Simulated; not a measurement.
# Ag5Pb2O6: the cost of one run

Method: DFT, levels as named, plane waves, PAW.

## Step 1: The starting structure

The structure is trigonal, space group P-31m (No. 162). Conventional cell: a = 5.941 Å, b = 5.941 Å, c = 6.435 Å, α = 90.00°, β = 90.00°, γ = 120.00°. Around Ag (site symmetry 3m) lie 3 O at 2.30 Å. Ag (site symmetry 2/m) is surrounded by 2 O at 2.12 Å. Pb (site symmetry 32) has 6 O at 2.22 Å as nearest neighbours. O (site symmetry m) has 2 Ag at 2.12 to 2.30 Å and 2 Pb at 2.22 Å as nearest neighbours.

Structure file:

```cif
data_structure
_symmetry_space_group_name_H-M 'P 1'
_symmetry_Int_Tables_number 1
_cell_length_a 5.9405
_cell_length_b 5.9405
_cell_length_c 6.4349
_cell_angle_alpha 90.000
_cell_angle_beta 90.000
_cell_angle_gamma 120.000
_cell_volume 196.66
loop_
_atom_site_label
_atom_site_type_symbol
_atom_site_fract_x
_atom_site_fract_y
_atom_site_fract_z
_atom_site_occupancy
Ag1 Ag 0.00000 0.00000 0.24120 1
Ag2 Ag 0.00000 0.00000 0.75880 1
Ag3 Ag 0.50000 0.00000 0.00000 1
Ag4 Ag 0.00000 0.50000 0.00000 1
Ag5 Ag 0.50000 0.50000 0.00000 1
Pb1 Pb 0.66667 0.33333 0.50000 1
Pb2 Pb 0.33333 0.66667 0.50000 1
O1 O 0.62085 0.00000 0.68920 1
O2 O 0.00000 0.62085 0.68920 1
O3 O 0.37915 0.37915 0.68920 1
O4 O 0.00000 0.37915 0.31080 1
O5 O 0.37915 0.00000 0.31080 1
O6 O 0.62085 0.62085 0.31080 1
```

## Step 2: PBE: cell and atoms

The input, input.yaml:

```yaml
crystal:
  lattice:
    - [5.9405, 0.0, 0.0]
    - [-2.97025, 5.14462391, 0.0]
    - [0.0, 0.0, 6.4349]
  atoms:
    - { symbol: Ag, position: [0.0, 0.0, 0.2412] }
    - { symbol: Ag, position: [0.0, 0.0, 0.7588] }
    - { symbol: Ag, position: [0.5, 0.0, 0.0] }
    - { symbol: Ag, position: [0.0, 0.5, 0.0] }
    - { symbol: Ag, position: [0.5, 0.5, 0.0] }
    - { symbol: Pb, position: [0.66666667, 0.33333333, 0.5] }
    - { symbol: Pb, position: [0.33333333, 0.66666667, 0.5] }
    - { symbol: O, position: [0.62085, 0.0, 0.6892] }
    - { symbol: O, position: [0.0, 0.62085, 0.6892] }
    - { symbol: O, position: [0.37915, 0.37915, 0.6892] }
    - { symbol: O, position: [0.0, 0.37915, 0.3108] }
    - { symbol: O, position: [0.37915, 0.0, 0.3108] }
    - { symbol: O, position: [0.62085, 0.62085, 0.3108] }
  symmetry: { tolerance: 0.0003 }
hamiltonian:
  xc: pbe
  pseudopotentials: { kind: paw, paw: { folder: soft_1 } }
basis:
  ecutwfc: 420
magnetization:
  spin_polarized: false
scf:
  occupations: { method: fermi_dirac, width: 0.1 }
kpoints:
  mp_grid: { grid: [6, 6, 5], shift: [0, 0, 0] }
output:
  forces: true
  stress: true
  eigenvalues: true
relax:
  max_steps: 60
  cell: {}
```

Command:

```
dft run input.yaml --threads 4 --pin off --max-ram 10240MiB --backend cpu --events-out ev --progress --plain --runs-dir out
```

**Question.** How long does this run take on 4 threads of AMD EPYC 9R14 (Zen 4), shared host, and how much memory does it need?

About 47 s, with a peak of 1 GiB.
